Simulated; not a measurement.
Crystal: ZrPt.

```
CELL_PARAMETERS angstrom
3.36011 0.00000 0.00000
0.00000 3.36011 0.00000
0.00000 0.00000 3.36011
ATOMIC_POSITIONS crystal
Pt 0.00000 0.00000 0.00000
Zr 0.50000 0.50000 0.50000
```

The cell comes from a database or a generator and needn't be the stable form of this composition.

* Program: an electronic-structure code
* Task: single point
* Functional: PBE
* Potentials or basis: built-in PAW
* Cutoff: 420 eV (not typed: the program's choice for these potentials)
* k mesh: 8 × 8 × 8
* Occupations: fermi-dirac, width 0.05 eV
* Spin: no spin polarisation

On this cell: pressure -0.5 GPa; largest force zero by symmetry; band gap on the k mesh none (metal or under the smearing width).

The same run follows on a disturbed copy (atoms moved at random, drawn with an rms of 0.05 Å):

```
CELL_PARAMETERS angstrom
3.36011 0.00000 0.00000
0.00000 3.36011 0.00000
0.00000 0.00000 3.36011
ATOMIC_POSITIONS crystal
Pt 0.00373 0.99962 0.99883
Zr 0.50490 0.50364 0.50768
```

**Question.** What does the disturbed cell give?

**Answer.** The energy (extrapolated to zero smearing) moves by +0.8 meV/atom; pressure -0.5 GPa; largest force 0.097 eV/Å; band gap on the k mesh none (metal or under the smearing width).

Forces on the atoms (eV/Å):
```
Pt   0.012  0.040  0.088
Zr  -0.012 -0.040 -0.087
```

Cost: of two timed runs behind this (PBE single point; inputs of 2 atoms), the shorter needed 1.7 s of wall time and the longer 18 s, on 2 threads of AMD EPYC (Zen 3). Launch command: `dft run input.yaml --threads 2 --pin off --max-ram 5632MiB --backend cpu --events-out ev --progress --plain --runs-dir out`. The hosts were shared, and the program was a development build.
